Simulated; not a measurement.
NaVSe₂ (R-3m); total moment held at 2.5 μB.

```
CELL_PARAMETERS angstrom
1.88153 1.08630 6.77054
-1.88153 1.08630 6.77054
0.00000 -2.17260 6.77054
ATOMIC_POSITIONS crystal
Na 0.50000 0.50000 0.50000
V 0.00000 0.00000 0.00000
Se 0.26389 0.26389 0.26389
Se 0.73611 0.73611 0.73611
```

The source of the geometry is a structure from the Materials Project; atoms and cell stay fixed.

Settings: PBE, 9×9×9 k mesh, Fermi–Dirac smearing of 0.05 eV. LAPW is all-electron LAPW. Site moments are integrated in spheres about the atoms. Start moments (μB): V2 2.5.

Iteration by iteration:

| iteration | Harris–Foulkes energy less the last (meV) | density residual (eV) | M (μB) | ∫|m| (μB) |
| --- | --- | --- | --- | --- |
| 1 | -70.121 | 1.1e+00 | 2.5000 | 2.5871 |
| 2 | -79.356 | 7.7e-01 | 2.5000 | 2.5645 |
| 3 | -251.639 | 1.2e+00 | 2.5000 | 2.6763 |
| 4 | -67.671 | 4.4e-01 | 2.5000 | 2.5605 |
| 5 | -3.675 | 4.8e-02 | 2.5000 | 2.5523 |
| 6 | -0.135 | 8.2e-03 | 2.5000 | 2.5438 |
| 7 | 0.007 | 1.6e-03 | 2.5000 | 2.5418 |
| 8 | 0.051 | 1.8e-04 | 2.5000 | 2.5408 |
| 9 | 0.021 | 4.7e-05 | 2.5000 | 2.5415 |
| 10 | 0.001 | 1.2e-05 | 2.5000 | 2.5420 |
| 11 | 0.001 | 1.1e-06 | 2.5000 | 2.5419 |
| 12 | 0.000 | 1.6e-07 | 2.5000 | 2.5419 |
| 13 | 0.000 | 5.0e-08 | 2.5000 | 2.5419 |

Site moments (μB): Na1 0.00, V2 2.12, Se3 0.04, Se4 0.04. Cell moment 2.50 μB.

The runs typed with the search for lower states off end where their start leads. These are results for the start and cell typed. The real compound can order otherwise, in a larger cell, or not at all, since semilocal functionals without spin fluctuations often overstate magnetism; near a collapse of the moment, mesh and smearing move it by tens of per cent.

The run behind this (4 atoms in its input) took 2.4 min of wall time on 2 threads of Arm Neoverse N1, with a peak memory of 1.1 GiB. The command was `dft run input.yaml --threads 2 --pin off --max-ram 6144MiB --backend cpu --events-out ev --progress --plain --runs-dir out`. The host was shared, and the program was a development build.
